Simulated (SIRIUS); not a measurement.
## SnS under changes of volume

One of the cells (24.192 Å³/atom); the others are scaled copies at fixed shape and fractional positions:

```
Sn S
1.0
    11.20000    0.00000    0.00000
     0.00000    3.98700    0.00000
     0.00000    0.00000    4.33400
Sn S
4 4
Cartesian
  9.8627 2.9903 3.8148
  6.9373 0.9968 1.6478
  4.2627 2.9903 2.6862
  1.3373 0.9968 0.5192
  1.6710 2.9903 2.2567
  3.9290 0.9968 0.0897
  7.2710 2.9903 4.2443
  9.5290 0.9968 2.0773
```

- Program: SIRIUS 7.12.0
- Functional: LDA
- Potentials or basis: all-electron FP-LAPW
- Cutoff: 161 eV
- Basis: apw+lo standard
- k mesh: 2 × 5 × 4
- Occupations: fermi-dirac, width 0.05 eV
- Spin: no spin polarisation

```tsv
volume (Å³/atom)	energy over the lowest point (meV/atom)	gap on the mesh (eV)
22.740	?	?
23.224	0.00	0.80
23.708	1.83	0.88
24.192	7.34	0.95
24.675	16.40	1.02
25.159	28.09	1.08
25.643	42.57	1.11
```

Problem. What does the run at 22.740 Å³/atom give?

Solution. Energy over the lowest point 2.33 meV/atom; gap on the mesh 0.72 eV.

Worked out: A Birch-Murnaghan fit of order 3 (a polynomial in V^(-2/3)) to the other rows has its minimum at 23.25 Å³/atom with B0 = V·E''(V) = 68 GPa and B' = 5.2 at fixed shape and positions, which overstates the stiffness. It gives 2.51 meV/atom at 22.740 Å³/atom, against the run's 2.33. A parabola through the other rows of the gap, of slope 4.83 eV per unit of ln V there, extrapolates to 0.70 eV, against the run's 0.72.

Energies are extrapolated to zero smearing.

Caveats: spin-orbit coupling is left out, which moves the levels of the heavy elements; an odd mesh through Γ misses points on the zone boundary, where band edges often lie.

Cost: 7 timed runs behind this (LDA equation of state; inputs of 8 atoms) needed 6.5 to 7.4 min of wall time each (median 6.6 min), on 2 threads of Arm Neoverse V2. The hosts were shared, so the times are rough.
